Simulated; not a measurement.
# ZrO2: the band gap up the ladder of functionals

An exercise on one series of results from a longer session: the logs are not shown, and one member is left open.

The runs shown are made with an electronic-structure code. PAW datasets, plane waves. Calculated at 0 K for a non-magnetic cell.

## Starting point

The cell was relaxed beforehand with r2SCAN.

Space group P4_2/mnm (No. 136), tetragonal; a = 4.868 Å, c = 3.257 Å in the conventional setting, 12.86 Å³ an atom. Around Zr lie 6 O at 2.10–2.11 Å; around O lie 3 Zr at 2.10–2.11 Å.

As a file:

```cif
data_structure
_symmetry_space_group_name_H-M 'P4_2/mnm'
_symmetry_Int_Tables_number 136
_cell_length_a 4.8678
_cell_length_b 4.8678
_cell_length_c 3.2572
_cell_angle_alpha 90.000
_cell_angle_beta 90.000
_cell_angle_gamma 90.000
_cell_volume 77.18
loop_
_atom_site_label
_atom_site_type_symbol
_atom_site_symmetry_multiplicity
_atom_site_Wyckoff_symbol
_atom_site_fract_x
_atom_site_fract_y
_atom_site_fract_z
_atom_site_occupancy
Zr1 Zr 2 a 0.00000 0.00000 0.00000 1
O1 O 4 g 0.69423 0.30577 0.00000 1
```

Set-up of the first run:

Contents of input.yaml:

```yaml
crystal:
  lattice:
    - [4.8677751219, 0.0, 0.0]
    - [0.0, 4.8677751219, 0.0]
    - [0.0, 0.0, 3.2571944018]
  atoms:
    - { symbol: Zr, position: [0.0, 0.0, 0.0] }
    - { symbol: Zr, position: [0.5, 0.5, 0.5] }
    - { symbol: O, position: [0.6942328485, 0.3057671515, 0.0] }
    - { symbol: O, position: [0.1942328485, 0.1942328485, 0.5] }
    - { symbol: O, position: [0.8057671515, 0.8057671515, 0.5] }
    - { symbol: O, position: [0.3057671515, 0.6942328485, 0.0] }
kpoints:
  mp_grid: { grid: [6, 6, 8] }
  band_path:
    path:
      - [[0.0, 0.0, 0.0], [-1.724993222135e-53, 0.5, 0.0], [0.5, 0.5, 0.0], [0.0, 0.0, 0.0], [0.0, 0.0, 0.5], [-1.724993222135e-53, 0.5, 0.5], [0.5, 0.5, 0.5], [0.0, 0.0, 0.5]]
      - [[-1.724993222135e-53, 0.5, 0.0], [-1.724993222135e-53, 0.5, 0.5]]
      - [[0.5, 0.5, 0.0], [0.5, 0.5, 0.5]]
    npoints: 10
hamiltonian:
  xc: pbe
scf:
  occupations: { method: fermi_dirac, width: 0.02 }
  n_extra_bands: 5
output:
  forces: true
  stress: true
  eigenvalues: true
```

The run is started by

```sh
$ dft run input.yaml --threads 4 --pin off --max-ram 6451MiB --backend cpu --events-out ev --progress --plain --runs-dir out
```

Steps of the session up to this table: PBE band path; r2SCAN at the same geometry; HSE06; PBE+SOC; PBE0 at the same geometry.

One table of the session follows, with a row left open; its other results are not shown here.

| level | gap (eV) |
| --- | --- |
| PBE | 3.62 |
| r2SCAN | ? |
| HSE06 | 5.21 |
| PBE+SOC | 3.61 |
| PBE0 | 5.98 |

Q: Estimate the row for r2SCAN from the others.

The run gave: gap (eV): 4.13. In the column «gap (eV)» it lies between PBE (3.62) and HSE06 (5.21).

Meshes: PBE 6×6×8, r2SCAN 6×6×8, HSE06 4×4×4, PBE+SOC 6×6×8, PBE0 4×4×4

Against HSE06, PBE is short by 1.59 eV, at 69 % of it, and r2SCAN 79 %. PBE0 lies 0.77 eV above HSE06, which differs from it by screening the long-range exchange. The levels disagree on whether the gap is direct.

Limits of these values: Warnings in the runs' records: stress scf threshold loose, stress exchange threshold loose.

Run times: 5 timed runs behind this (inputs of 6 atoms) took 2.6 to 39 s of wall time each (median 10 s), on 4 threads of Intel Xeon Platinum 8488C (Sapphire Rapids). For example: PBE band structure, 2.6 s; r2SCAN single point, 2.9 s; PBE0 single point, 31 s; HSE06 single point, 39 s. Each time covers all that its run computed. The hosts were shared, so the times are rough. The program was a development build.
